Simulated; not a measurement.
FeO (Wuestite):

```xyz
2
Lattice="1.5188 0.8769 2.5196 -1.5188 0.8769 2.5196 0.0000 -1.7538 2.5196" Properties=species:S:1:pos:R:3 pbc="T T T"
Fe    0.0000    0.0000    0.0000
O     0.0000    0.0000    3.7794
```

Program: an electronic-structure code. Alike in all runs: task band structure; potentials or basis all-electron LAPW, scalar-relativistic; spin collinear, ferromagnetic start; k mesh 11 × 11 × 11; cutoff (eV) 348; smearing fermi-dirac 0.05 eV; basis error allowed 0.001 eV/atom.

Task: Order these runs on this cell by their pressure, lowest first.
A. level PBEsol; cell strain_z = 0
B. level r2SCAN; cell as given
C. level LDA; cell as given

Result: C (-16.4 GPa), A (-9.5 GPa), B (-5.3 GPa).

Caveats: a cell with one magnetic atom can't hold antiferromagnetic order, which such compounds often take.

Runs at the PBE level aren't shown here.

Cost: 3 timed runs behind this (inputs of 2 atoms) needed 18 s to 3.9 min of wall time each, on 2 threads of AMD EPYC 7R13 (Zen 3) or Intel Xeon 6975P-C (Granite Rapids). The hosts were shared, and the program was a development build.
